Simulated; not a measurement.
A crystal relaxed with r2SCAN has space group I4/mmm (No. 139) and a = 4.001 Å, c = 13.286 Å.

```
atom  site       x       y       z
  Ba    2a  0.0000  0.0000  0.0000
  Zn    4d  0.0000  0.5000  0.2500
  Xx    4e  0.0000  0.0000  0.3586
```

With r2SCAN the valence top lies at Γ and the conduction bottom at M, 0.15 eV higher; the smallest vertical gap, at Γ, is 0.63 eV. With HSE06 the valence top lies at Γ and the conduction bottom at M, 0.55 eV higher; the smallest vertical gap, at Γ, is 1.00 eV. With PBE the bands overlap by 0.10 eV (counted from 1, band 22 peaks at Γ and band 23 bottoms out at M): no gap. Meshes: r2SCAN 10×10×10, HSE06 6×6×6, PBE 10×10×10.

**Question.** Which element is Xx?
A. Bi
B. N
C. As
D. P

**Answer.** D. Xx is P: a 5-atom cell of BaZn2P2 started from a crystallographic database. Around Ba lie 8 P at 3.40 Å; around Zn lie 4 P at 2.47 Å; around P lie 4 Zn at 2.47 Å and 4 Ba at 3.40 Å.

(Simulation; spin polarisation is off.)

Spin-orbit coupling is left out.

Overlapping bands make a metal at that level, for which these meshes are coarse; small forces, stresses and energy differences are uncertain. A small overlap in a semilocal functional can be an artefact that a hybrid or GW lifts.

Timing: 5 of the runs behind this (inputs of 5 atoms) took 9.2 to 28 s of wall time each (median 16 s), on 2 threads (processor not recorded). Of these: PBE band structure, 9.3 s; r2SCAN single point, 16 s; PBE relaxation, 16 s; r2SCAN relaxation, 28 s. This isn't a like-for-like benchmark. The program was a development build.
